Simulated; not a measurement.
## GaP (P6_3mc), two-dimensional strain map

All numbers below come from DFT PBE, scalar-relativistic, plane waves, PAW. The runs took a 420 eV cutoff, a Γ-centred 9×9×4 mesh and Gaussian smearing (0.05 eV). No spin polarisation. Energies are free energies at this smearing, counted from the undisturbed cell; pressure is positive in compression.

The starting cell (as given, not relaxed at this level; it stands at 2.5 GPa; this wurtzite form isn't the usual structure):

```yaml
crystal:
  lattice:
    - [3.84172, 0.00000, 0.00000]
    - [-1.92086, 3.32703, 0.00000]
    - [0.00000, 0.00000, 6.33293]
  atoms:
    - { symbol: Ga, position: [0.66667, 0.33333, 0.50005] }
    - { symbol: Ga, position: [0.33333, 0.66667, 0.00005] }
    - { symbol: P, position: [0.66667, 0.33333, 0.87395] }
    - { symbol: P, position: [0.33333, 0.66667, 0.37395] }
```

The cell is strained by p along both x and y and by q along z, fractional coordinates fixed. Points are written (p, q).

Energy above the undisturbed cell in meV/atom (a dash: not computed):

```
 p \ q  -0.080  -0.040  0.000  0.040  0.080
-0.080   489.0       ?  296.5      ?  294.9
-0.040   241.8       –      –      –      –
 0.000   140.5       –    0.0      –   44.0
 0.080   210.2       –      ?      –  163.5
```

Q: Fill in the withheld energies.

A: (-0.080, -0.040): 359.3; (-0.080, 0.040): 280.0; (0.080, 0.000): 98.9.

Time and hardware: 12 of the runs behind this (PBE single point; inputs of 4 atoms) took 5.4 to 9.9 s of wall time each (median 6.5 s), on one thread (processor not recorded). Launch command: `dft run input.yaml --threads 1 --pin off --max-ram 1228MiB --backend cpu --events-out ev --progress --plain --runs-dir out`. The program was a development build.
